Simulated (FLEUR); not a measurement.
**TlBr under changes of volume**

One of the cells (31.522 Å³/atom); the others are scaled copies at fixed shape and fractional positions:

```xyz
2
Lattice="3.9800 0.0000 0.0000 0.0000 3.9800 0.0000 0.0000 0.0000 3.9800" Properties=species:S:1:pos:R:3 pbc="T T T"
Tl    0.0000    0.0000    0.0000
Br    1.9900    1.9900    1.9900
```

```yaml
Program: FLEUR MaX-R8.1 (later development tree)
Functional: PBE
Potentials_or_basis: all-electron
Basis: FLAPW
Kmax: 4.1 1/bohr
k_mesh: 7 × 7 × 7
Occupations: fermi-dirac, width 0.05 eV
Spin: no spin polarisation
```

| volume (Å³/atom) | energy over the lowest point (meV/atom) | gap on the mesh (eV) |
| --- | --- | --- |
| 29.631 | 31.29 | 2.21 |
| 30.262 | ? | ? |
| 30.892 | 12.33 | 2.27 |
| 31.522 | 6.41 | 2.30 |
| 32.153 | 2.52 | 2.33 |
| 32.783 | 0.45 | 2.35 |
| 33.414 | 0.00 | 2.38 |

What does the run at 30.262 Å³/atom give?

Energy over the lowest point 20.54 meV/atom; gap on the mesh 2.24 eV.

Worked out: A Birch-Murnaghan fit of order 3 (a polynomial in V^(-2/3)) to the other rows has its minimum at 33.28 Å³/atom with B0 = V·E''(V) = 19.9 GPa and B' = 5.0. It gives 20.52 meV/atom at 30.262 Å³/atom, against the run's 20.54. A straight line through the other rows of the gap, of slope 1.41 eV per unit of ln V (its deformation potential), gives 2.24 eV, against the run's 2.24.

Energies are extrapolated to zero smearing.

Caveats: spin-orbit coupling is left out, which as a rule narrows the gap of such compounds by several tenths of an eV; an odd mesh through Γ misses points on the zone boundary, where band edges often lie.

Cost: 7 timed runs behind this (PBE equation of state; inputs of 2 atoms) took 32 to 43 s of wall time each (median 40 s), on one thread of Arm Neoverse V2. Launch command: `inpgen -f crystal.txt -profile fastHighL; fleur_MPI`. The hosts were shared with other jobs, which can slow a run.
